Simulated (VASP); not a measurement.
# BP (F-43m) in VASP: a series of runs

Runs on BP. Level: r2SCAN. Tasks: single point.

All numbers are computed with VASP 6.6.1; they aren't measurements. Logs are shortened: lines on timing, memory, paths and dates and some standing lists are left out, and cuts for length are marked.

## Step 1: The crystal as given

The structure is cubic, space group F-43m (No. 216). Conventional cell: a = 4.538 Å, b = 4.538 Å, c = 4.538 Å, α = 90.00°, β = 90.00°, γ = 90.00°. P (site symmetry -43m) is surrounded by 4 B at 1.97 Å. B (site symmetry -43m) has 4 P at 1.97 Å as nearest neighbours.

## Step 2: Single point, r2SCAN

INCAR

```
SYSTEM = BP
PREC = Accurate
ENCUT = 400
EDIFF = 1E-7
ISMEAR = 0
SIGMA = 0.05
LREAL = .FALSE.
LASPH = .TRUE.
NELM = 100
ALGO = Normal
ISIF = 2
LWAVE = .FALSE.
LCHARG = .FALSE.
METAGGA = R2SCAN
LMIXTAU = .TRUE.
ADDGRID = .FALSE.
```

KPOINTS

```
regular mesh
0
G
  4 4 4
  0 0 0
```

POSCAR

```
BP
1.0
    0.0000000000      2.2690000000      2.2690000000
    2.2690000000      0.0000000000      2.2690000000
    2.2690000000      2.2690000000      0.0000000000
P B
1 1
Direct
    0.7500000000      0.7500000000      0.7500000000
    0.0000000000      0.0000000000      0.0000000000
```

Potentials or basis: VASP PAW PBE potentials, release 64 (P, B).

Launch:

```bash
cat potpaw_PBE.64/P/POTCAR potpaw_PBE.64/B/POTCAR > POTCAR
mpirun -np 1 vasp_std > vasp.out
```

OUTCAR:

```text
SYSTEM = BP
   PREC = Accurate
   ENCUT = 400
   EDIFF = 1E-7
   ISMEAR = 0
   LREAL = .FALSE.
   LASPH = .TRUE.
   NELM = 100
   ISIF = 2
   METAGGA = R2SCAN

 Found      8 irreducible k-points:

 Following reciprocal coordinates:
            Coordinates               Weight
  0.000000  0.000000  0.000000      1.000000
  0.250000  0.000000  0.000000      8.000000
  0.500000  0.000000  0.000000      4.000000
  0.250000  0.250000  0.000000      6.000000
  0.500000  0.250000  0.000000     24.000000
 -0.250000  0.250000  0.000000     12.000000
   k-points           NKPTS =      8   k-points in BZ     NKDIM =      8   number of bands    NBANDS=      8
   number of dos      NEDOS =    301   number of ions     NIONS =      2
   total plane-waves  NPLWV =  13824
   dimension x,y,z NGX =    24 NGY =   24 NGZ =   24
   dimension x,y,z NGXF=    48 NGYF=   48 NGZF=   48
   ions per type =               1   1
   NGX,Y,Z   is equivalent  to a cutoff of  12.43, 12.43, 12.43 a.u.
   NGXF,Y,Z  is equivalent  to a cutoff of  24.87, 24.87, 24.87 a.u.
 SYSTEM =  BP
   PREC   = accura    normal or accurate (medium, high low for compatibility)
   ISTART =      0    job   : 0-new  1-cont  2-samecut
   ICHARG =      2    charge: 1-file 2-atom 10-const
   ISPIN  =      1    spin polarized calculation?
   LNONCOLLINEAR =      F non collinear calculations
   LSORBIT =      F    spin-orbit coupling
   LASPH  =      T    aspherical Exc in radial PAW
   ENCUT  =  400.0 eV  29.40 Ry    5.42 a.u.   5.23  5.23  5.23*2*pi/ulx,y,z
   NELM   =    100;   NELMIN=  2; NELMDL= -5     # of ELM steps
   EDIFF  = 0.1E-06   stopping-criterion for ELM
   LREAL  =      F    real-space projection
   EDIFFG = 0.1E-05   stopping-criterion for IOM
   NSW    =      0    number of steps for IOM
   IBRION =     -1    ionic relax: 0-MD 1-quasi-New 2-CG
   NFREE  =      0    steps in history (QN), initial steepest desc. (CG)
   ISIF   =      2    stress and relaxation
   ISYM   =      2    0-nonsym 1-usesym 2-fastsym
   POTIM  = 0.5000    time-step for ionic-motion
   TEBEG  =    0.0;   TEEND  =   0.0 temperature during run
   PSTRESS=    0.0 pullay stress
   NELECT =       8.0000    total number of electrons
   NUPDOWN=      -1.0000    fix difference up-down
   EMIN   =  10.00;   EMAX   =-10.00  energy-range for DOS
   EFERMI =   0.00;   METHOD = LEGACY
   ISMEAR =     0;   SIGMA  =   0.05  broadening in eV -4-tet -1-fermi 0-gaus
   EFERMI_NEDOS =   21; number of points for ismear=-14 and -15
   IALGO  =     38    algorithm
   IMIX   =      4    mixing-type and parameters
     AMIX     =   0.40;   BMIX     =  1.00
     AMIX_MAG =   1.60;   BMIX_MAG =  1.00
  volume/ion in A,a.u.               =      11.68        78.83
  Fermi-wavevector in a.u.,A,eV,Ry     =   1.145320  2.164342 17.847562  1.311759
  Thomas-Fermi vector in A             =   2.282009
   LORBIT       =      0    0 simple, 1 ext, 2 COOP (PROOUT), +10 PAW based schemes
   METAGGA = R2SCAN    functional components
   LHFCALC =     F    Hartree Fock is set to
   AEXX    =    0.0000 exact exchange contribution
   IVDW    =     0    specifies the selected vdW correction
   LEPSILON=     F    determine dielectric tensor
   LRPA    =     F    only Hartree local field effects (RPA)
 non-spin polarized calculation
 Gauss-broadening in eV      SIGMA  =   0.05
  energy-cutoff  :      400.00
  volume of cell :       23.36
 maximum number of plane-waves:       444
 NGX is ok and might be reduce to    24
   NGX = 11   NGY = 11   NGZ = 11

 number of electron       8.0000000 magnetization

 Free energy of the ion-electron system (eV)
  ---------------------------------------------------
  ext. energy  EPLUGINS =         0.00000000
  ---------------------------------------------------
  free energy    TOTEN  =       -17.13691371 eV

  energy without entropy =      -17.13691371  energy(sigma->0) =      -17.13691371

 E-fermi :   7.6654     XC(G=0): -11.4826

 val. band max:        7.4260515554   @ k =   0.0000   0.0000   0.0000
 cond. band min:       8.9457860965   @ k =   0.5000   0.5000   0.0000
 fundamental gap:      1.5197345411
 Fermi energy:         7.6653518020

 k-point     1 :       0.0000    0.0000    0.0000
  band No.  band energies     occupation
      1      -8.8404      2.00000
      2       7.4261      2.00000
      3       7.4261      2.00000
      4       7.4261      2.00000
      5      11.0547      0.00000
      6      11.0547      0.00000
      7      11.0547      0.00000
      8      15.4423      0.00000

 k-point     2 :       0.2500    0.0000    0.0000
  band No.  band energies     occupation
      1      -7.6782      2.00000
      2       2.3213      2.00000
      3       6.2400      2.00000
      4       6.2400      2.00000
      5      11.7747      0.00000
      6      12.5048      0.00000
      7      12.5048      0.00000
      8      17.8093      0.00000

 k-point     3 :       0.5000    0.0000    0.0000
  band No.  band energies     occupation
      1      -5.3463      2.00000
      2      -2.0832      2.00000
      3       5.5586      2.00000
      4       5.5586      2.00000
      5      11.5576      0.00000
      6      12.4399      0.00000
      7      12.4399      0.00000
      8      18.3218      0.00000

 k-point     4 :       0.2500    0.2500    0.0000
  band No.  band energies     occupation
      1      -7.2815      2.00000
      2       3.5138      2.00000
      3       4.5348      2.00000
      4       4.5348      2.00000
      5       9.4470      0.00000
      6      12.7461      0.00000
      7      15.6851      0.00000
      8      15.6851      0.00000

 k-point     5 :       0.5000    0.2500    0.0000
  band No.  band energies     occupation
      1      -4.9175      2.00000
      2      -0.7109      2.00000
      3       2.4026      2.00000
      4       4.0514      2.00000
      5      10.2102      0.00000
      6      14.3118      0.00000
      7      16.1109      0.00000
      8      16.3619      0.00000

 k-point     6 :      -0.2500    0.2500    0.0000
  band No.  band energies     occupation
      1      -5.8694      2.00000
      2       0.5897      2.00000
      3       1.9254      2.00000
      4       5.3730      2.00000
      5      11.6068      0.00000
      6      14.2341      0.00000
      7      15.4542      0.00000
      8      16.8660      0.00000

 [... further k-points ...]

------------------------ aborting loop because EDIFF is reached ----------------------------------------

  FORCE on cell =-STRESS in cart. coord.  units (eV):
  Direction    XX          YY          ZZ          XY          YZ          ZX
  --------------------------------------------------------------------------------------
  -------------------------------------------------------------------------------------
  Total        0.0701144      0.0701144      0.0701144      0.0000000      0.0000000      0.0000000
  in kB        4.8082192      4.8082192      4.8082192      0.0000000      0.0000000      0.0000000
  external PRESSURE =       4.8082192 kB  Pullay stress =       0.0000000 kB

 VOLUME and BASIS-vectors are now :
 -----------------------------------------------------------------------------
  energy-cutoff  :      400.00
  volume of cell :       23.36
      direct lattice vectors                 reciprocal lattice vectors
     0.000000000  2.269000000  2.269000000    -0.220361393  0.220361393  0.220361393
     2.269000000  0.000000000  2.269000000     0.220361393 -0.220361393  0.220361393
     2.269000000  2.269000000  0.000000000     0.220361393  0.220361393 -0.220361393

 POSITION                                       TOTAL-FORCE (eV/Angst)
 -----------------------------------------------------------------------------------
      3.40350      3.40350      3.40350         0.000000      0.000000      0.000000
      0.00000      0.00000      0.00000        -0.000000     -0.000000     -0.000000
 -----------------------------------------------------------------------------------
    total drift:                               -0.000000     -0.000000     -0.000000

  FREE ENERGIE OF THE ION-ELECTRON SYSTEM (eV)
  ---------------------------------------------------
  free  energy   TOTEN  =       -17.1369137071 eV

  energy  without entropy=      -17.1369137071  energy(sigma->0) =      -17.13691371
```

stdout:

```text
POSCAR found type information on POSCAR P B
 POSCAR found :  2 types and       2 ions
 scaLAPACK will be used
 -----------------------------------------------------------------------------
|                                                                             |
|                                                                             |
|     You enforced a specific xc type in the INCAR file but a different       |
|     I HOPE YOU KNOW WHAT YOU ARE DOING!                                     |
|                                                                             |
 -----------------------------------------------------------------------------

 LDA part: xc-table for (None), standard interpolation
 POSCAR, INCAR and KPOINTS ok, starting setup
 FFT: planning ... GRIDC
 FFT: planning ... GRID_SOFT
 FFT: planning ... GRID
 WAVECAR not read
 entering main loop
```

It took 6.6 s on 1 thread of Intel Xeon 6975P-C (Granite Rapids), shared host; peak memory 0.12 GiB.

The run converged, but some of its settings lie outside the range that counts as converged, so its numbers aren't taken as properties of the crystal.

Results:

```
Free energy            : -17.1369 eV
Pressure               : 0.5 GPa
Band gap on the k mesh : 1.52 eV, indirect (least direct gap 3.63 eV)
```

Caveat: the k mesh is coarse (spacing up to 0.60 Å⁻¹), so the values aren't converged; the PAW data sets were made with another functional, which shifts forces and pressure a little.

## Step 3: Single point, r2SCAN

INCAR is that of step 2.

KPOINTS is that of step 2.

POSCAR

```
BP
1.0
    0.0000000000      2.2690000000      2.2690000000
    2.2690000000      0.0000000000      2.2690000000
    2.2690000000      2.2690000000      0.0000000000
P B
1 1
Direct
    0.7505190000      0.7644060000      0.7695830000
   -0.0083380000     -0.0190460000     -0.0237920000
```

Potentials or basis: VASP PAW PBE potentials, release 64 (P, B).

Launch:

```bash
cat potpaw_PBE.64/P/POTCAR potpaw_PBE.64/B/POTCAR > POTCAR
mpirun -np 1 vasp_std > vasp.out
```

Wall time 10 s (1 thread of Intel Xeon 6975P-C (Granite Rapids), shared host); peak memory 0.13 GiB.

These settings aren't checked as converged: the numbers below hold their error.

What came out:

```
Free energy            : -16.4835 eV
Pressure               : 6.6 GPa
Largest force          : 6.132 eV/Å
Band gap on the k mesh : none (metal or under the smearing width)
```

Caveat: the k mesh is coarse (spacing up to 0.60 Å⁻¹), so the values aren't converged; the PAW data sets were made with another functional, which shifts forces and pressure a little.

## Step 4: The reference run

An earlier run on the cell as given: functional PBEsol; potentials or basis VASP PAW PBE potentials, release 64 (P, B); cutoff 520 eV; k mesh 10 × 10 × 10; occupations fermi-dirac, width 0.05 eV; no spin polarisation.

* Pressure: -1.9 GPa
* Band gap on the k mesh: 1.13 eV, indirect (least direct gap 3.36 eV)
